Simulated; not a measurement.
RbO3I (R3m) from a database structure, relaxed with r2SCAN. The symmetry is R3m (No. 160, trigonal); conventional cell a = 6.404 Å, c = 7.908 Å, 18.72 Å³ an atom. Around Rb lie 12 O at 3.09–3.40 Å; around I lie 3 O at 1.82 Å; around O lie 1 I at 1.82 Å and 4 Rb at 3.09–3.40 Å.

```
Rb I O
1.0
     3.20192    1.84863    2.63603
    -3.20192    1.84863    2.63603
     0.00000   -3.69726    2.63603
Rb I O
1 1 3
Direct
  0.51328 0.51328 0.51328
  0.00089 0.00089 0.00089
  0.03696 0.60361 0.03696
  0.03696 0.03696 0.60361
  0.60361 0.03696 0.03696
```

The questions ask for values computed with an electronic-structure code on this geometry. Calculated for a static, non-magnetic cell.

Given (6×6×6 mesh): PBE gives a direct gap of 2.89 eV at T.

(1) Estimate the gap with PBE+SOC on 6×6×6.

(2) How does the gap change from PBE to r2SCAN (6×6×6)?

(3) Estimate the gap with PBE0 on 4×4×4.

(4) Order these levels by the gap that they give, smallest first.
A. LDA
B. HSE06
C. r2SCAN
D. PBE0
E. LC-ωPBE
F. DDH-PBE0
G. PBE

(5) What are ε∞ and the Born charges with r2SCAN?

(6) Relaxed again with PBEsol, is the cell stable at the zone centre, and where do its optical modes lie?

(7) What do these levels agree on?

Answers

(1) With PBE+SOC the gap is 2.70 eV and direct, at H₂. The gap differs by -0.19 eV from PBE's.

(2) The r2SCAN gap is direct at T: 3.23 eV. The gap differs by +0.34 eV from PBE's.

(3) The PBE0 gap is direct at T: 4.70 eV. The gap differs by +1.81 eV from PBE's.

(4) A (2.81 eV), G (2.89 eV), C (3.23 eV), B (3.98 eV), D (4.70 eV), F (4.96 eV), E (9.05 eV).

(5) The clamped-ion dielectric constant comes out as 3.47 along x and y, 3.00 along z. Born charges, averaged over directions: Rb +1.26, I +3.59, O -1.61 e.

(6) The zone-centre optical frequencies run from 78 to 706 cm⁻¹, none imaginary (the rest of the zone wasn't tested). With the long-range field the highest mode reaches 767 cm⁻¹. The program warns that the force constants, and all that is formed from them, aren't settled on this k mesh.

(7) r2SCAN covers 32 % of the step from PBE to HSE06, while HSE06 needs about 12 times r2SCAN's rough cost (on a coarser mesh). For gaps to 0.1 eV, spin-orbit coupling (up to 0.193 eV on PBE's least or direct gap) has to be included. Among these functionals the gap stays direct.

Only the levels marked +SOC include spin-orbit coupling.

Time and hardware: 14 timed runs behind this took 4.6 s to 2 min of wall time each (median 44 s), on 4 threads of Intel Xeon Platinum 8259CL (Skylake/Cascade Lake). For example: LDA single point (5 atoms), 4.6 s; r2SCAN single point (5 atoms), 7 s; PBE relaxation (5 atoms), 30 s; r2SCAN relaxation (5 atoms), 43 s; PBE0 single point (5 atoms), 84 s; PBEsol phonon run, 2 min. Launch command: `dft run input.yaml --threads 4 --pin off --max-ram 5529MiB --backend cpu --events-out ev --progress --plain --runs-dir out`. Each time covers all that its run computed. The hosts were shared with other jobs. The program was a development build.
